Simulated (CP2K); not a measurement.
# HfTe2: single point with PBE

HfTe2:

```
Hf Te
1.0
     3.99240    0.00000    0.00000
    -1.99620    3.45752    0.00000
     0.00000    0.00000    7.03236
Hf Te
1 2
Direct
  0.00000 0.00000 0.00000
  0.66667 0.33333 0.75270
  0.33333 0.66667 0.24730
```

The cell is a database's computed one.

| Quantity | Value |
| --- | --- |
| Program | CP2K 2026.2 |
| Task | single point |
| Functional | PBE |
| Potentials or basis | POTENTIAL_UZH Hf GTH-PBE-q12, Te GTH-PBE-q6; TZVP-MOLOPT-PBE-GTH basis |
| Density cutoff | 6123 eV |
| k mesh | 8 × 8 × 4 |
| Occupations | fermi-dirac, width 0.05 eV |
| Spin | no spin polarisation |
| SCF solver | diagonalisation with k points |
| Quickstep method | GPW |
| EPS_DEFAULT | 1.0E-10 |
| EPS_SCF | 1.0E-6 |
| MAX_SCF | 100 |
| SCF_GUESS | ATOMIC |
| k points reduced by the point group | yes |
| Mesh centred on Gamma | yes |
| CHOLESKY | OFF |
| EPS_EIGVAL | 1.0E-7 |
| MIXING METHOD | BROYDEN_MIXING |
| MIXING ALPHA | 0.4 |
| NBUFFER | 8 |
| NGRIDS | 4 |
| Basis sets | Hf TZVP-MOLOPT-PBE-GTH-q12, Te TZVP-MOLOPT-PBE-GTH-q6 |
| Potentials | Hf GTH-PBE-q12 of POTENTIAL_UZH, Te GTH-PBE-q6 of POTENTIAL_UZH |
| ADDED_MOS | [15] |
| REL_CUTOFF (Ry) | 60 Ry |
| MIXING BETA (1/bohr) | 1.5 1/bohr |
| CUTOFF of the grids | 450 Ry |

```yaml
Pressure: 0.8 GPa
Largest_force: 0.243 eV/Å
Band_gap_on_the_k_mesh: none (metal or under the smearing width)
Hirshfeld_charges: Hf +0.21; Te -0.11 e
```

Forces on the atoms (eV/Å):
```
Hf   0.000  0.000  0.000
Te   0.000  0.000 -0.243
Te   0.000  0.000  0.243
```

Stress tensor (GPa, compression positive):
```
0.47 0.00 0.00
0.00 0.47 0.00
0.00 0.00 1.51
```

Levels at points of the mesh, in eV from the Fermi level:
```
           k point  band 9  band 10  band 11  band 12  band 13  band 14  band 15  band 16
(0.00, 0.00, 0.00)   -2.24    -0.29     0.23     0.23     0.89     0.89     0.90     3.99
(0.00, 0.00, 0.50)   -2.21    -2.21     0.10     0.10     0.88     0.88     1.35     4.33
(0.00, 0.50, 0.00)   -2.65    -2.38    -2.25    -1.33     0.11     2.38     2.41     3.48
(0.00, 0.50, 0.50)   -2.62    -2.37    -1.40    -1.11    -0.08     2.37     2.43     3.78
```

It took 18 s on 1 thread of AMD EPYC 9R45 96-Core Processor (Zen 5) (shared host), peak memory 0.41 GiB.

Caveat: Mulliken charges move with the basis; this functional lacks dispersion, which binds the layers, so the pressure and a relaxed spacing across them are unreliable; the basis of atomic orbitals isn't converged, which shifts pressures, moduli and gaps. Spin-orbit coupling is left out, which matters for the levels of Hf, Te.
